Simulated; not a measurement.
FeCO$_{3}$ in the program, relaxation

Input:

```yaml
crystal:
  lattice:
    - [2.29740412, 1.32640929, 4.53758393]
    - [-2.29740412, 1.32640929, 4.53758393]
    - [0.0, -2.65281858, 4.53758393]
  atoms:
    - { symbol: Fe, position: [0.0, 0.0, 0.0], spin: 4.0 }
    - { symbol: Fe, position: [0.5, 0.5, 0.5], spin: -4.0 }
    - { symbol: C, position: [0.25, 0.25, 0.25], spin: 0.0 }
    - { symbol: C, position: [0.75, 0.75, 0.75], spin: 0.0 }
    - { symbol: O, position: [0.53, 0.97, 0.25], spin: 0.0 }
    - { symbol: O, position: [0.25, 0.53, 0.97], spin: 0.0 }
    - { symbol: O, position: [0.97, 0.25, 0.53], spin: 0.0 }
    - { symbol: O, position: [0.47, 0.03, 0.75], spin: 0.0 }
    - { symbol: O, position: [0.75, 0.47, 0.03], spin: 0.0 }
    - { symbol: O, position: [0.03, 0.75, 0.47], spin: 0.0 }
  symmetry: { detect: false, time_reversal: true }
kpoints:
  mp_grid: { grid: [5, 5, 5], shift: [0, 0, 0] }
magnetization:
  spin_polarized: true
scf:
  occupations: { method: fermi_dirac, width: 0.0115 }
  lower_state_search: "off"
hamiltonian:
  pseudopotentials: { kind: paw }
  xc: pbe
basis:
  ecutwfc: 420
  fft_grid_basis: typed
relax:
  max_steps: 60
  cell: { p_target: 0.0 }
output:
  forces: true
  stress: true
  eigenvalues: true
  bader: true
  populations: true
  elf: true
  write_potential: true
  volumetric_format: npy
  dos:
    e_range: [-12, 8]
    de: 0.05
    projected: { site_lists: { C: [C], Fe: [Fe], O: [O] } }
checkpoint:
  read: saved_state
```

Run with:

```bash
dft run input.yaml --threads 2 --pin off --max-ram 4096MiB --backend cpu --events-out ev --progress --plain --runs-dir out
```

Origin of the cell: a database entry, scaled a little.

The saved state is a converged single point of the same cell, with its larger moments on Fe1 up, Fe2 down.

The program first moved the atoms by about 0.01 Å at random, to leave a saddle point that the symmetry would hold.

Steps («new basis» is an SCF on plane waves selected anew at the same cell):

```tsv
step	ΔF (meV/atom)	max force component (eV/Å)	P (GPa)	volume (Å³)	SCF iterations	step was
1	0.0	0.871	24.03	82.96	19	accepted
2	-73.7	0.577	10.97	89.03	15	accepted
3	-99.6	0.177	0.77	95.40	13	accepted
4	-99.8	0.155	-0.18	96.16	12	accepted
5	-100.0	0.153	-0.02	96.14	11	accepted
6	-100.1	0.107	-0.18	96.37	12	accepted
7	-100.3	0.076	0.04	96.22	11	accepted
8	-100.3	0.026	0.04	96.19	11	accepted
9	-100.3	0.010	0.00	96.21	13	accepted
10	-100.3	0.006	0.00	96.22	12	accepted
11	-120.9	0.012	2.89	96.22	16	new basis
12	-123.3	0.249	-0.06	99.28	14	accepted
13	-123.7	0.064	-0.01	99.27	10	accepted
14	-123.7	0.012	-0.01	99.25	9	accepted
15	-123.7	0.011	0.00	99.26	12	rejected
16	-123.7	0.003	0.00	99.25	15	accepted
17	-126.2	0.003	0.11	99.25	14	new basis
18	-126.2	0.035	-0.02	99.50	8	accepted
19	-126.2	0.011	0.02	99.46	8	accepted
20	-126.2	0.002	-0.02	99.49	10	accepted
21	-126.3	0.002	-0.01	99.49	12	new basis
```

Step 1, with forces in eV/Å:

```xyz
10
Lattice="2.297 1.326 4.538 -2.297 1.326 4.538 0.000 -2.653 4.538" Properties=species:S:1:pos:R:3:forces:R:3 pbc="T T T" step=1
Fe    0.001   -0.010   -0.002   -0.052    0.217    0.094
Fe    0.002    0.009    6.811   -0.035   -0.047   -0.029
C    -0.004    0.008    3.407   -0.038   -0.701   -0.060
C     0.001    0.007   10.217   -0.046    0.197   -0.071
O    -1.005    1.330    7.948   -0.749    0.173    0.065
O    -0.644   -1.529    7.939    0.331   -0.297   -0.029
O     1.646    0.213    7.936    0.608    0.871    0.118
O     1.004   -1.320    5.672    0.591   -0.184   -0.088
O     0.637    1.538    5.680   -0.226    0.318   -0.004
O    -1.645   -0.210    5.676   -0.385   -0.548    0.004
```

Step 2, with forces in eV/Å:

```xyz
10
Lattice="2.328 1.331 4.760 -2.322 1.341 4.754 0.012 -2.687 4.761" Properties=species:S:1:pos:R:3:forces:R:3 pbc="T T T" step=2
Fe    0.000   -0.007   -0.001   -0.029    0.135    0.062
Fe    0.011    0.001    7.142   -0.028   -0.036   -0.027
C     0.001    0.002    3.570    0.008   -0.356    0.003
C     0.014   -0.004   10.709   -0.042    0.061    0.029
O    -1.021    1.342    8.332   -0.577    0.144    0.046
O    -0.630   -1.562    8.327    0.292   -0.269   -0.040
O     1.681    0.212    8.325    0.385    0.563    0.060
O     1.037   -1.347    5.952    0.493   -0.148   -0.100
O     0.642    1.556    5.956   -0.231    0.315   -0.019
O    -1.664   -0.221    5.950   -0.270   -0.410   -0.014
```

Step 3, with forces in eV/Å:

```xyz
10
Lattice="2.365 1.332 4.976 -2.350 1.359 4.961 0.031 -2.724 4.978" Properties=species:S:1:pos:R:3:forces:R:3 pbc="T T T" step=3
Fe    0.000   -0.003    0.000   -0.010    0.057    0.034
Fe    0.024   -0.009    7.461   -0.022   -0.023   -0.001
C     0.009   -0.003    3.734    0.024   -0.054   -0.063
C     0.033   -0.021   11.194   -0.008    0.002   -0.096
O    -1.041    1.360    8.702   -0.174    0.063    0.062
O    -0.603   -1.600    8.703    0.107   -0.068   -0.030
O     1.729    0.210    8.704    0.116    0.157    0.038
O     1.084   -1.383    6.221    0.163   -0.074   -0.035
O     0.643    1.573    6.219   -0.087    0.116    0.056
O    -1.683   -0.236    6.212   -0.107   -0.177    0.035
```

Step 5, with forces in eV/Å:

```xyz
10
Lattice="2.377 1.332 4.979 -2.361 1.367 4.962 0.037 -2.731 4.980" Properties=species:S:1:pos:R:3:forces:R:3 pbc="T T T" step=5
Fe    0.000   -0.001    0.002   -0.007    0.038    0.011
Fe    0.027   -0.010    7.463   -0.015   -0.015   -0.001
C     0.013    0.002    3.731    0.011    0.070    0.076
C     0.037   -0.026   11.188   -0.020   -0.080    0.153
O    -1.049    1.377    8.709   -0.027   -0.003    0.003
O    -0.591   -1.598    8.702    0.037   -0.052   -0.062
O     1.745    0.220    8.712    0.045    0.049   -0.020
O     1.100   -1.399    6.220   -0.022   -0.033   -0.095
O     0.641    1.575    6.228   -0.003    0.041   -0.027
O    -1.696   -0.244    6.215    0.003   -0.015   -0.038
```

Step 6, with forces in eV/Å:

```xyz
10
Lattice="2.388 1.331 4.975 -2.364 1.369 4.952 0.045 -2.733 4.974" Properties=species:S:1:pos:R:3:forces:R:3 pbc="T T T" step=6
Fe    0.001    0.002    0.001   -0.006    0.016    0.011
Fe    0.034   -0.013    7.451   -0.007   -0.007    0.016
C     0.021    0.008    3.730   -0.001    0.094   -0.044
C     0.045   -0.036   11.183   -0.037   -0.053   -0.107
O    -1.045    1.387    8.699    0.065   -0.044    0.029
O    -0.577   -1.594    8.682   -0.025   -0.016   -0.001
O     1.766    0.227    8.702    0.008   -0.016    0.016
O     1.111   -1.411    6.206   -0.064    0.008    0.007
O     0.642    1.567    6.224    0.046    0.000    0.040
O    -1.700   -0.254    6.203    0.021    0.016    0.033
```

Step 7, with forces in eV/Å:

```xyz
10
Lattice="2.390 1.329 4.973 -2.362 1.366 4.948 0.047 -2.732 4.972" Properties=species:S:1:pos:R:3:forces:R:3 pbc="T T T" step=7
Fe    0.001    0.002    0.002   -0.007    0.011    0.005
Fe    0.037   -0.015    7.448   -0.005   -0.002    0.011
C     0.025    0.010    3.727    0.005    0.076   -0.017
C     0.048   -0.040   11.173   -0.035   -0.042   -0.008
O    -1.039    1.386    8.697    0.041   -0.046    0.007
O    -0.572   -1.591    8.676   -0.022   -0.020   -0.003
O     1.772    0.227    8.700    0.010   -0.009    0.004
O     1.111   -1.414    6.202   -0.038    0.015   -0.008
O     0.643    1.561    6.223    0.037    0.010    0.005
O    -1.700   -0.257    6.200    0.015    0.007    0.003
```

Step 8, with forces in eV/Å:

```xyz
10
Lattice="2.391 1.326 4.973 -2.361 1.364 4.947 0.048 -2.733 4.973" Properties=species:S:1:pos:R:3:forces:R:3 pbc="T T T" step=8
Fe    0.000    0.003    0.002   -0.006    0.004    0.002
Fe    0.039   -0.018    7.448   -0.003    0.002    0.005
C     0.028    0.010    3.726   -0.003    0.024    0.014
C     0.049   -0.046   11.172   -0.007   -0.005    0.010
O    -1.033    1.382    8.697    0.013   -0.026   -0.007
O    -0.569   -1.593    8.675   -0.009   -0.007   -0.008
O     1.776    0.225    8.699    0.014    0.004   -0.002
O     1.109   -1.417    6.201   -0.009    0.010   -0.004
O     0.645    1.558    6.224    0.014    0.005   -0.003
O    -1.701   -0.260    6.201   -0.003   -0.011   -0.007
```

Step 11, with forces in eV/Å:

```xyz
10
Lattice="2.392 1.325 4.974 -2.361 1.363 4.947 0.048 -2.734 4.974" Properties=species:S:1:pos:R:3:forces:R:3 pbc="T T T" step=11
Fe   -0.001    0.004    0.003   -0.001    0.000    0.001
Fe    0.038   -0.019    7.450    0.000    0.002    0.000
C     0.029    0.010    3.726   -0.005    0.002    0.006
C     0.047   -0.049   11.174    0.000    0.005   -0.004
O    -1.032    1.380    8.698   -0.009    0.002    0.000
O    -0.567   -1.595    8.675    0.009   -0.005   -0.001
O     1.779    0.224    8.700    0.008    0.005    0.000
O     1.108   -1.418    6.201    0.012   -0.005    0.000
O     0.644    1.556    6.225   -0.008    0.003    0.000
O    -1.702   -0.262    6.201   -0.006   -0.008   -0.002
```

Step 12, with forces in eV/Å:

```xyz
10
Lattice="2.398 1.322 5.119 -2.363 1.366 5.089 0.055 -2.737 5.118" Properties=species:S:1:pos:R:3:forces:R:3 pbc="T T T" step=12
Fe   -0.001    0.003    0.006   -0.001    0.006   -0.018
Fe    0.044   -0.020    7.669   -0.003   -0.003   -0.015
C     0.032    0.011    3.828    0.027   -0.003    0.170
C     0.056   -0.052   11.489   -0.014   -0.017    0.249
O    -1.030    1.381    8.950    0.046    0.018   -0.032
O    -0.556   -1.596    8.928   -0.030    0.057   -0.058
O     1.786    0.221    8.955   -0.021   -0.048   -0.051
O     1.119   -1.426    6.386   -0.054   -0.017   -0.099
O     0.647    1.556    6.408    0.020   -0.041   -0.072
O    -1.701   -0.261    6.380    0.030    0.047   -0.075
```

Step 17, with forces in eV/Å:

```xyz
10
Lattice="2.396 1.314 5.148 -2.354 1.359 5.113 0.060 -2.732 5.148" Properties=species:S:1:pos:R:3:forces:R:3 pbc="T T T" step=17
Fe   -0.001    0.004    0.003    0.000    0.000    0.000
Fe    0.051   -0.026    7.708   -0.001   -0.001    0.000
C     0.038    0.011    3.855   -0.003   -0.001    0.000
C     0.063   -0.062   11.560    0.003    0.001    0.000
O    -1.014    1.377    8.998    0.001   -0.002    0.000
O    -0.548   -1.591    8.973    0.001    0.001    0.000
O     1.792    0.212    9.003    0.001    0.002    0.000
O     1.115   -1.428    6.417   -0.001    0.002    0.000
O     0.649    1.539    6.442    0.000   -0.001    0.000
O    -1.690   -0.264    6.412   -0.002   -0.002    0.000
```

Step 18, with forces in eV/Å:

```xyz
10
Lattice="2.392 1.314 5.172 -2.353 1.358 5.140 0.058 -2.728 5.172" Properties=species:S:1:pos:R:3:forces:R:3 pbc="T T T" step=18
Fe   -0.001    0.004    0.003    0.000    0.000    0.000
Fe    0.048   -0.024    7.745    0.000    0.000    0.000
C     0.037    0.014    3.874   -0.019   -0.035    0.000
C     0.058   -0.062   11.616    0.019    0.035    0.000
O    -1.014    1.377    9.042    0.004    0.010    0.006
O    -0.551   -1.585    9.018    0.006    0.009   -0.006
O     1.786    0.213    9.046    0.003    0.006    0.000
O     1.109   -1.426    6.449   -0.004   -0.010   -0.006
O     0.646    1.536    6.472   -0.006   -0.009    0.006
O    -1.691   -0.262    6.444   -0.003   -0.006    0.000
```

Step 21, with forces in eV/Å:

```xyz
10
Lattice="2.395 1.312 5.174 -2.349 1.356 5.138 0.061 -2.730 5.174" Properties=species:S:1:pos:R:3:forces:R:3 pbc="T T T" step=21
Fe   -0.001    0.004    0.003    0.000    0.000    0.000
Fe    0.052   -0.027    7.746    0.000    0.000    0.000
C     0.039    0.010    3.874   -0.001    0.000    0.001
C     0.066   -0.065   11.617    0.000    0.001    0.000
O    -1.009    1.373    9.043    0.001    0.002    0.000
O    -0.546   -1.589    9.018    0.002    0.000    0.000
O     1.791    0.209    9.048    0.000    0.000    0.000
O     1.114   -1.427    6.449    0.000   -0.002    0.000
O     0.650    1.535    6.474   -0.001   -0.001    0.000
O    -1.686   -0.263    6.443    0.001    0.000    0.000
```

```
Free energy lowered by                                  : 126.3 meV/atom
Volume change                                           : 19.92 %
Final pressure                                          : -0.01 GPa
Relaxation steps listed                                 : 21
Site moments at the end (small spheres, which read low) : Fe1 +3.3, Fe2 -3.3 μB
Total moment                                            : 0.00 μB
```

Caveats: the magnetic state was chosen at the start cell and may not be the lowest after relaxing; the program displaced the start to leave a saddle point.

The run took 14 min on 2 threads of Intel(R) Xeon(R) Platinum 8488C (Sapphire Rapids), on a shared host, peak memory 0.88 GiB, from a saved density.
